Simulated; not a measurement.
## Lattice energy of solid C2H4O2

The calculation used DFT PBE+D3(BJ), scalar-relativistic, plane waves, PAW.

Settings: cutoff 420 eV, Γ-centred mesh 6×2×4 on the computed 32-atom cell, Gaussian smearing of 0.02 eV; no spin polarisation.

The relaxed primitive cell holds 4 C2H4O2 (symmetry kept; residual pressure 0.00 GPa). Each molecule is also computed alone in a box with 9 Å or more between images, first as cut from the crystal, then relaxed.

```
H C O
1.0
     3.94341    0.00000   -0.02029
     0.00000   13.13337    0.00000
    -3.65995    0.00000    5.69218
H C O
16 8 8
Direct
  0.85785 0.68361 0.31051
  0.14215 0.18361 0.18949
  0.14215 0.31639 0.68949
  0.85785 0.81639 0.81051
  0.76609 0.53489 0.69193
  0.23391 0.03489 0.80807
  0.23391 0.46511 0.30807
  0.76609 0.96511 0.19193
  0.50021 0.54427 0.83277
  0.49979 0.04427 0.66723
  0.49979 0.45573 0.16723
  0.50021 0.95573 0.33277
  0.93122 0.62520 0.92493
  0.06878 0.12520 0.57507
  0.06878 0.37480 0.07507
  0.93122 0.87480 0.42493
  0.39397 0.66611 0.59703
  0.60603 0.16611 0.90297
  0.60603 0.33389 0.40297
  0.39397 0.83389 0.09703
  0.66712 0.58847 0.77537
  0.33288 0.08847 0.72463
  0.33288 0.41153 0.22463
  0.66712 0.91153 0.27537
  0.04287 0.62854 0.42653
  0.95713 0.12854 0.07347
  0.95713 0.37146 0.57347
  0.04287 0.87146 0.92653
  0.48155 0.75703 0.60226
  0.51845 0.25703 0.89774
  0.51845 0.24297 0.39774
  0.48155 0.74297 0.10226
```

The lattice energy is -0.767 eV (-74.0 kJ/mol) a molecule against the relaxed free molecules, without zero-point or thermal terms. Free molecules keep the site symmetry that they have in the crystal, and one conformer stands for all of a formula. The molecules are strained by 0.123 eV each in the crystal, which takes 73.5 Å³ a molecule. The gap on the mesh is 5.10 eV in the crystal and 5.32 eV between the free molecule's highest filled and lowest empty level.

Cost: 3 runs of about 14 core-minutes in all, on Intel Xeon Platinum 8375C (Ice Lake) (shared hosts).